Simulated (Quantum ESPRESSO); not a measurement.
# LuAs (Fm-3m) in Quantum ESPRESSO: single point with PBE

Aim: the single point of LuAs with PBE.

All numbers are computed with Quantum ESPRESSO 7.5; they aren't measurements. Logs are shortened: lines on timing, memory, paths and dates and some standing lists are left out, and cuts for length are marked.

### 1 Starting point

The structure is cubic, space group Fm-3m (No. 225). The conventional cell has a = 5.676 Å, b = 5.676 Å, c = 5.676 Å, α = 90.00°, β = 90.00°, γ = 90.00°. Lu (site symmetry m-3m) is surrounded by 6 As at 2.84 Å. As (site symmetry m-3m) has 6 Lu at 2.84 Å as nearest neighbours.

The cell is a database's computed one.

### 2 Single point, PBE

Contents of run.py:

```python
import numpy as np
from ase.calculators.espresso import Espresso, EspressoProfile
import spglib
from ase import Atoms
from ase.io import read

atoms = read('LuAs.cif')
cell, pos, num = spglib.standardize_cell((atoms.cell[:], atoms.get_scaled_positions(), atoms.numbers), to_primitive=True, symprec=1e-4)
atoms = Atoms(numbers=num, cell=cell, scaled_positions=pos, pbc=True)

input_data = {
    'control': {'calculation': 'scf', 'prefix': 'pwscf', 'outdir': './tmp', 'tprnfor': True, 'tstress': True, 'disk_io': 'nowf'},
    'system': {'ecutwfc': 55.0, 'ecutrho': 440.0, 'nbnd': 22, 'occupations': 'smearing', 'smearing': 'fd', 'degauss': 0.00367493},
    'electrons': {'conv_thr': 4e-10, 'electron_maxstep': 120, 'mixing_beta': 0.5},
}
pseudopotentials = {'As': 'As.pbe-n-rrkjus_psl.0.2.UPF', 'Lu': 'Lu.paw.z_25.atompaw.wentzcovitch.v1.2.upf'}
profile = EspressoProfile(command='pw.x', pseudo_dir='pseudo')
dft = Espresso(profile=profile, input_data=input_data, pseudopotentials=pseudopotentials, kpts=(8, 8, 8), koffset=(0, 0, 0))
atoms.calc = dft

print(f'energy {atoms.get_potential_energy():.8f} eV')
print('forces (eV/A)')
print(np.round(atoms.get_forces(), 6))
print('stress (eV/A^3, Voigt)')
print(np.round(atoms.get_stress(), 8))
print(f'Fermi level {dft.get_fermi_level():.4f} eV')
```

Contents of LuAs.cif:

```cif
data_LuAs
_cell_length_a 5.67638149
_cell_length_b 5.67638149
_cell_length_c 5.67638149
_cell_angle_alpha 90.00000000
_cell_angle_beta 90.00000000
_cell_angle_gamma 90.00000000
_space_group_name_H-M_alt 'Fm-3m'
_space_group_name_Hall '-F 4 2 3'
_space_group_IT_number 225
loop_
_space_group_symop_operation_xyz
'x,y,z'
'-x,-y,-z'
'-y,x,z'
'y,-x,-z'
'-x,-y,z'
'x,y,-z'
'y,-x,z'
'-y,x,-z'
'x,-y,-z'
'-x,y,z'
'-y,-x,-z'
'y,x,z'
'-x,y,-z'
'x,-y,z'
'y,x,-z'
'-y,-x,z'
'z,x,y'
'-z,-x,-y'
'z,-y,x'
'-z,y,-x'
'z,-x,-y'
'-z,x,y'
'z,y,-x'
'-z,-y,x'
'-z,x,-y'
'z,-x,y'
'-z,-y,-x'
'z,y,x'
'-z,-x,y'
'z,x,-y'
'-z,y,x'
'z,-y,-x'
'y,z,x'
'-y,-z,-x'
'x,z,-y'
'-x,-z,y'
'-y,z,-x'
'y,-z,x'
'-x,z,y'
'x,-z,-y'
'-y,-z,x'
'y,z,-x'
'-x,-z,-y'
'x,z,y'
'y,-z,-x'
'-y,z,x'
'x,-z,y'
'-x,z,-y'
'x,y+1/2,z+1/2'
'-x,-y+1/2,-z+1/2'
'-y,x+1/2,z+1/2'
[... 62 lines left out ...]
'-z+1/2,-x,-y+1/2'
'z+1/2,-y,x+1/2'
'-z+1/2,y,-x+1/2'
'z+1/2,-x,-y+1/2'
'-z+1/2,x,y+1/2'
'z+1/2,y,-x+1/2'
'-z+1/2,-y,x+1/2'
'-z+1/2,x,-y+1/2'
'z+1/2,-x,y+1/2'
'-z+1/2,-y,-x+1/2'
'z+1/2,y,x+1/2'
'-z+1/2,-x,y+1/2'
'z+1/2,x,-y+1/2'
'-z+1/2,y,x+1/2'
'z+1/2,-y,-x+1/2'
'y+1/2,z,x+1/2'
'-y+1/2,-z,-x+1/2'
'x+1/2,z,-y+1/2'
'-x+1/2,-z,y+1/2'
'-y+1/2,z,-x+1/2'
'y+1/2,-z,x+1/2'
'-x+1/2,z,y+1/2'
'x+1/2,-z,-y+1/2'
'-y+1/2,-z,x+1/2'
'y+1/2,z,-x+1/2'
'-x+1/2,-z,-y+1/2'
'x+1/2,z,y+1/2'
'y+1/2,-z,-x+1/2'
'-y+1/2,z,x+1/2'
'x+1/2,-z,y+1/2'
'-x+1/2,z,-y+1/2'
'x+1/2,y+1/2,z'
'-x+1/2,-y+1/2,-z'
'-y+1/2,x+1/2,z'
'y+1/2,-x+1/2,-z'
'-x+1/2,-y+1/2,z'
'x+1/2,y+1/2,-z'
'y+1/2,-x+1/2,z'
'-y+1/2,x+1/2,-z'
'x+1/2,-y+1/2,-z'
'-x+1/2,y+1/2,z'
'-y+1/2,-x+1/2,-z'
'y+1/2,x+1/2,z'
'-x+1/2,y+1/2,-z'
'x+1/2,-y+1/2,z'
'y+1/2,x+1/2,-z'
'-y+1/2,-x+1/2,z'
'z+1/2,x+1/2,y'
'-z+1/2,-x+1/2,-y'
'z+1/2,-y+1/2,x'
'-z+1/2,y+1/2,-x'
'z+1/2,-x+1/2,-y'
'-z+1/2,x+1/2,y'
'z+1/2,y+1/2,-x'
'-z+1/2,-y+1/2,x'
'-z+1/2,x+1/2,-y'
'z+1/2,-x+1/2,y'
'-z+1/2,-y+1/2,-x'
'z+1/2,y+1/2,x'
'-z+1/2,-x+1/2,y'
'z+1/2,x+1/2,-y'
'-z+1/2,y+1/2,x'
'z+1/2,-y+1/2,-x'
'y+1/2,z+1/2,x'
'-y+1/2,-z+1/2,-x'
'x+1/2,z+1/2,-y'
'-x+1/2,-z+1/2,y'
'-y+1/2,z+1/2,-x'
'y+1/2,-z+1/2,x'
'-x+1/2,z+1/2,y'
'x+1/2,-z+1/2,-y'
'-y+1/2,-z+1/2,x'
'y+1/2,z+1/2,-x'
'-x+1/2,-z+1/2,-y'
'x+1/2,z+1/2,y'
'y+1/2,-z+1/2,-x'
'-y+1/2,z+1/2,x'
'x+1/2,-z+1/2,y'
'-x+1/2,z+1/2,-y'
loop_
_atom_site_label
_atom_site_type_symbol
_atom_site_symmetry_multiplicity
_atom_site_Wyckoff_symbol
_atom_site_fract_x
_atom_site_fract_y
_atom_site_fract_z
_atom_site_occupancy
Lu1 Lu 4 b 0.5000000000 0.0000000000 0.0000000000 1
As1 As 4 a 0.0000000000 0.0000000000 0.0000000000 1
```

Potentials or basis: SSSP 1.3 efficiency PBE.

The run is started by

```
$ OMP_NUM_THREADS=1 python run.py
```

The program printed:

```text
energy -14946.88046172 eV
forces (eV/A)
[[-0.  0.  0.]
 [ 0. -0. -0.]]
stress (eV/A^3, Voigt)
[-0.00546855 -0.00546855 -0.00546855 -0.          0.          0.        ]
Fermi level 12.2662 eV
```

espresso.pwi:

```text
&CONTROL
   calculation      = 'scf'
   tstress          = .true.
   tprnfor          = .true.
   outdir           = './tmp'
   prefix           = 'pwscf'
   disk_io          = 'nowf'
   pseudo_dir       = 'pseudo'
/
&SYSTEM
   nbnd             = 22
   ecutwfc          = 55.0
   ecutrho          = 440.0
   occupations      = 'smearing'
   degauss          = 0.00367493
   smearing         = 'fd'
   ntyp             = 2
   nat              = 2
   ibrav            = 0
/
&ELECTRONS
   electron_maxstep = 120
   conv_thr         = 4e-10
   mixing_beta      = 0.5
/
&IONS
/
&CELL
/
&FCP
/
&RISM
/
ATOMIC_SPECIES
Lu 174.9668 Lu.paw.z_25.atompaw.wentzcovitch.v1.2.upf
As 74.921595 As.pbe-n-rrkjus_psl.0.2.UPF

K_POINTS automatic
8 8 8  0 0 0

CELL_PARAMETERS angstrom
0.00000000000000 2.83819074500000 2.83819074500000
2.83819074500000 0.00000000000000 2.83819074500000
2.83819074500000 2.83819074500000 0.00000000000000

ATOMIC_POSITIONS angstrom
Lu 2.8381907450 2.8381907450 2.8381907450  
As 0.0000000000 0.0000000000 0.0000000000
```

espresso.pwo:

```text
This program is part of the open-source Quantum ESPRESSO suite
     for quantum simulation of materials; please cite
         "P. Giannozzi et al., J. Phys.:Condens. Matter 21 395502 (2009);
         "P. Giannozzi et al., J. Phys.:Condens. Matter 29 465901 (2017);
         "P. Giannozzi et al., J. Chem. Phys. 152 154105 (2020);
     in publications or presentations arising from this work. More details at

Warning: card &CELL ignored
Warning: card &FCP ignored
Warning: card &RISM ignored

     file Lu.paw.z_25.atompaw.wentzcovitch.v1.2.upf: wavefunction(s)  6S 0P 5D 0D 0F renormalized
     Message from routine setup:
     using ibrav=0 with symmetry is DISCOURAGED, use correct ibrav instead

     G-vector sticks info
     --------------------
     sticks:   dense  smooth     PW     G-vecs:    dense   smooth      PW
     Sum        1735     859    253                47855    16889    2741

     Using Slab Decomposition

     bravais-lattice index     =            0
     lattice parameter (alat)  =       7.5850  a.u.
     unit-cell volume          =     308.5683 (a.u.)^3
     number of atoms/cell      =            2
     number of atomic types    =            2
     number of electrons       =        30.00
     number of Kohn-Sham states=           22
     kinetic-energy cutoff     =      55.0000  Ry
     charge density cutoff     =     440.0000  Ry
     scf convergence threshold =      4.0E-10
     mixing beta               =       0.5000
     number of iterations used =            8  plain     mixing
     Exchange-correlation= PBE
                           (   1   4   3   4   0   0   0)

     celldm(1)=   7.584998  celldm(2)=   0.000000  celldm(3)=   0.000000
     celldm(4)=   0.000000  celldm(5)=   0.000000  celldm(6)=   0.000000

     crystal axes: (cart. coord. in units of alat)
               a(1) = (   0.000000   0.707107   0.707107 )
               a(2) = (   0.707107   0.000000   0.707107 )
               a(3) = (   0.707107   0.707107   0.000000 )

     reciprocal axes: (cart. coord. in units 2 pi/alat)
               b(1) = ( -0.707107  0.707107  0.707107 )
               b(2) = (  0.707107 -0.707107  0.707107 )
               b(3) = (  0.707107  0.707107 -0.707107 )
[... 80 lines left out ...]

     Self-consistent Calculation

     iteration #  1     ecut=    55.00 Ry     beta= 0.50
     Davidson diagonalization with overlap
     ethr =  1.00E-02,  avg # of iterations =  6.3

     Threshold (ethr) on eigenvalues was too large:
     Diagonalizing with lowered threshold

     Davidson diagonalization with overlap
     ethr =  3.39E-04,  avg # of iterations =  3.3

     total energy              =   -1098.54633033 Ry
     estimated scf accuracy    <       0.09825152 Ry
[... 57 lines left out ...]
     iteration # 10     ecut=    55.00 Ry     beta= 0.50
     Davidson diagonalization with overlap
     ethr =  3.74E-12,  avg # of iterations =  2.8

     End of self-consistent calculation

          k = 0.0000 0.0000 0.0000 (  2109 PWs)   bands (ev):

   -43.7928 -14.4046 -14.4046 -14.4046   0.7651   7.4965   7.4965   7.4965
     7.5335   7.5785   7.5785   7.5785  12.9849  12.9849  12.9849  13.8617
    13.8617  13.8617  14.7490  14.7490  15.7277  20.5301
[... 111 lines left out ...]
   -43.7882 -14.4990 -14.4805 -14.4391   2.3181   7.5113   7.5367   7.5505
     7.5560   7.5644   7.5650   7.5717   9.1486   9.2728  10.7996  13.6267
    16.6320  16.8338  17.2528  17.6513  19.0635  22.0619

          k =-0.7071 0.0000 0.0000 (  2100 PWs)   bands (ev):

   -43.7880 -14.5183 -14.4508 -14.4508   2.0982   7.5149   7.5149   7.5492
     7.5606   7.5625   7.5625   7.5653   9.0445  11.4804  11.4804  11.8212
    15.1944  15.9289  17.4432  17.4432  18.5365  23.4113

          k = 0.3536 0.1768 0.0000 (  2111 PWs)   bands (ev):
[... 31 lines left out ...]
   -43.7884 -14.4979 -14.4762 -14.4353   2.3673   7.5120   7.5422   7.5504
     7.5558   7.5632   7.5644   7.5773   8.5554   9.6739  10.3219  15.2102
    15.4808  16.5354  17.2555  18.3908  20.1145  21.9517

          k =-0.7071 0.1768-0.0000 (  2142 PWs)   bands (ev):

   -43.7881 -14.5084 -14.4607 -14.4524   2.2211   7.5158   7.5229   7.5489
     7.5595   7.5614   7.5652   7.5684   9.1585  10.3605  10.3991  13.4055
    15.5885  16.9789  17.1674  17.4490  18.8492  22.6361

          k =-0.7071 0.3536 0.0000 (  2148 PWs)   bands (ev):

   -43.7881 -14.4846 -14.4846 -14.4539   2.3538   7.5161   7.5398   7.5398
     7.5593   7.5593   7.5651   7.5791   9.5604   9.5604   9.6342  15.4051
    15.4051  15.6796  17.4549  17.7174  21.4574  22.0249

     the Fermi energy is    12.2662 ev

!    total energy              =   -1098.57554732 Ry
     estimated scf accuracy    <          6.2E-11 Ry
     smearing contrib. (-TS)   =      -0.00017320 Ry
     internal energy E=F+TS    =   -1098.57537413 Ry

     The total energy is F=E-TS. E is the sum of the following terms:
     one-electron contribution =    -458.80458737 Ry
     hartree contribution      =     206.59793558 Ry
     xc contribution           =     -50.85030516 Ry
     ewald contribution        =    -303.22105663 Ry
     one-center paw contrib.   =    -492.29736054 Ry

     convergence has been achieved in  10 iterations

     Forces acting on atoms (cartesian axes, Ry/au):

     atom    1 type  1   force =    -0.00000000    0.00000000    0.00000000
     atom    2 type  2   force =     0.00000000   -0.00000000   -0.00000000

     Total force =     0.000000     Total SCF correction =     0.000000

     Computing stress (Cartesian axis) and pressure

          total   stress  (Ry/bohr**3)                   (kbar)     P=        8.76
   0.00005956  -0.00000000  -0.00000000            8.76       -0.00       -0.00
  -0.00000000   0.00005956   0.00000000           -0.00        8.76        0.00
  -0.00000000   0.00000000   0.00005956           -0.00        0.00        8.76

=------------------------------------------------------------------------------=
   JOB DONE.
=------------------------------------------------------------------------------=
```

It took 53 s on 1 thread of Arm Neoverse V1, shared host; peak memory 0.52 GiB.

Results:

```yaml
Free_energy: -14946.8818 eV
Pressure: 0.9 GPa
Band_gap_on_the_k_mesh: none (metal or under the smearing width)
```

Spin-orbit coupling is left out, which matters for the levels of Lu.

### 3 The reference run

An earlier run on the cell as given: functional PBE; potentials or basis SSSP 1.3 efficiency PBE; cutoff 748 eV; density cutoff 5987 eV; k mesh 8 × 8 × 8; occupations fermi-dirac, width 0.05 eV; no spin polarisation.

- Pressure: 0.9 GPa
- Band gap on the k mesh: none (metal or under the smearing width)
